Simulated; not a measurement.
## Al$_{2}$O$_{3}$ (R-3c), ideal shear of a crystal plane

These are results of DFT PBE, scalar-relativistic, plane waves, PAW, not measurements. Settings: plane waves to 420 eV, k-mesh 6×6×3 (Γ-centred), Gaussian smearing 0.05 eV. No spin polarisation. Energies are free energies at this smearing, counted from the undisturbed cell; pressure is positive in compression.

The starting cell (relaxed at this level):

```
CELL_PARAMETERS angstrom
-4.80871 0.00000 0.00000
-2.40435 -4.16446 0.00000
-2.40435 -1.38815 8.74897
ATOMIC_POSITIONS crystal
Al 0.07393 0.07393 0.60482
Al 0.57393 0.57393 0.10482
Al 0.17607 0.17607 0.29838
Al 0.67607 0.67607 0.79838
Al 0.42607 0.42607 0.54838
Al 0.92607 0.92607 0.04838
Al 0.32393 0.32393 0.85482
Al 0.82393 0.82393 0.35482
O 0.31882 0.62500 0.95160
O 0.81882 0.12500 0.45160
O 0.93118 0.31882 0.95160
O 0.43118 0.81882 0.45160
O 0.62500 0.93118 0.95160
O 0.12500 0.43118 0.45160
O 0.18118 0.87500 0.20160
O 0.68118 0.37500 0.70160
O 0.56882 0.18118 0.20160
O 0.06882 0.68118 0.70160
O 0.87500 0.56882 0.20160
O 0.37500 0.06882 0.70160
```

The cut lies on the cell's a–b face, a (0 0 1) plane (indices in the standard cell, whose axes needn't be the Cartesian ones shown) of area 20.03 Å², between layers 0.85 Å apart. Vector c is tilted by f times 1·a + 1·b (length 8.329 Å) with the atoms' Cartesian places fixed: one unrelaxed fault a cell. The traction is dγ/du, the slope of γ against the slip u in Å.

| f | γ (mJ/m²) | traction (GPa) |
| --- | --- | --- |
| 0.0000 | 0 | 0.0 |
| 0.0833 | 3345 | 100.4 |
| 0.1667 | 9957 | 28.0 |
| 0.2500 | 7561 | -37.9 |
| 0.3333 | 6824 | 0.0 |
| 0.4167 | 8444 | 81.1 |
| 0.5000 | 17137 | 55.5 |
| 0.5833 | 9013 | -168.2 |
| 0.6667 | 3713 | 0.0 |
| 0.7500 | 8768 | 158.7 |
| 0.8333 | 15865 | -78.8 |
| 0.9167 | 4103 | -138.5 |

Q: Read off the first barrier and the stress needed to climb it, and compare with Frenkel's sinusoid.

A: The traction changes sign between f = 0.167 and 0.250, so by linear interpolation the first maximum lies at f = 0.202, a slip of 1.68 Å, with γ ≈ 9957 mJ/m², which stands in for the unstable fault energy γ_us, and the steepest sampled slope before it is 100.4 GPa. A sinusoid γ = γ_us sin²(πu/λ) with its maximum there has λ = 3.37 Å and a largest slope πγ_us/λ = 92.9 GPa (1 mJ/m² per Å = 0.01 GPa). The stand-in is too high: the stress and forces give a traction of 280.9 GPa across the line at this point, so it is no saddle, and slip that bends off the line crosses lower.

Q: Is there a metastable fault on this line?

A: The samples dip to a local minimum of 6824 mJ/m² at f = 0.333. If it survives relaxation and slip across the line, it is a planar fault that lets a dislocation split into partials, more widely the lower its energy (an antiphase boundary, where the slip puts unlike atoms in each other's places).

The cut is rigid; relaxing the faces lowers these energies and usually the stresses.